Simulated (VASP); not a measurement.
Crystal: CuPd (Skaergaardite).

```
Cu Pd
1.0
     2.98800    0.00000    0.00000
     0.00000    2.98800    0.00000
     0.00000    0.00000    2.98800
Cu Pd
1 1
Direct
  0.00000 0.00000 0.00000
  0.50000 0.50000 0.50000
```

* Program: VASP 6.6.1
* Task: relaxation of cell and atoms
* Functional: RPBE
* Potentials or basis: VASP PAW PBE potentials, release 64 (Cu, Pd)
* Cutoff: 600 eV
* k mesh: 12 × 12 × 12
* Occupations: methfessel-paxton, width 0.1 eV
* Spin: no spin polarisation

At the start: pressure 9.1 GPa; volume 13.34 Å³/atom.

Question: How do energy, volume and symmetry change on relaxing?

Answer: Over 9 steps the energy falls by 22.0 meV/atom and the volume is 14.13 Å³/atom (+6.0 %); space group Pm-3m (No. 221, to 0.05 Å).

Step by step:
| step | energy change (eV) | largest force (eV/Å) | pressure (GPa) | volume (Å³) |
| --- | --- | --- | --- | --- |
| 1 | 0.0000 | 0.0000 | 9.14 | 26.68 |
| 2 | -0.0172 | 0.0000 | -5.80 | 29.73 |
| 3 | -0.0440 | 0.0000 | -0.33 | 28.32 |
| 4 | -0.0440 | 0.0000 | 0.22 | 28.26 |
| 5 | -0.0440 | 0.0000 | 0.35 | 28.26 |
| 6 | -0.0440 | 0.0000 | 0.18 | 28.26 |
| 7 | -0.0440 | 0.0000 | 0.13 | 28.26 |
| 8 | -0.0440 | 0.0000 | 0.12 | 28.27 |
| 9 | -0.0440 | 0.0000 | 0.05 | 28.27 |

Final structure:
```
Cu Pd
1.0
     3.04616    0.00000    0.00000
     0.00000    3.04616    0.00000
     0.00000    0.00000    3.04616
Cu Pd
1 1
Direct
  0.00000 0.00000 0.00000
  0.50000 0.50000 0.50000
```

Caveat: the PAW data sets were made with another functional, which shifts forces and pressure a little.

The RPBE cell relaxation behind this (2 atoms in its input) took 41 s of wall time on one MPI rank of Intel Xeon 6975P-C (Granite Rapids). The command was `mpirun -np 1 vasp_std > vasp.out`. The host was shared, so the time is rough.
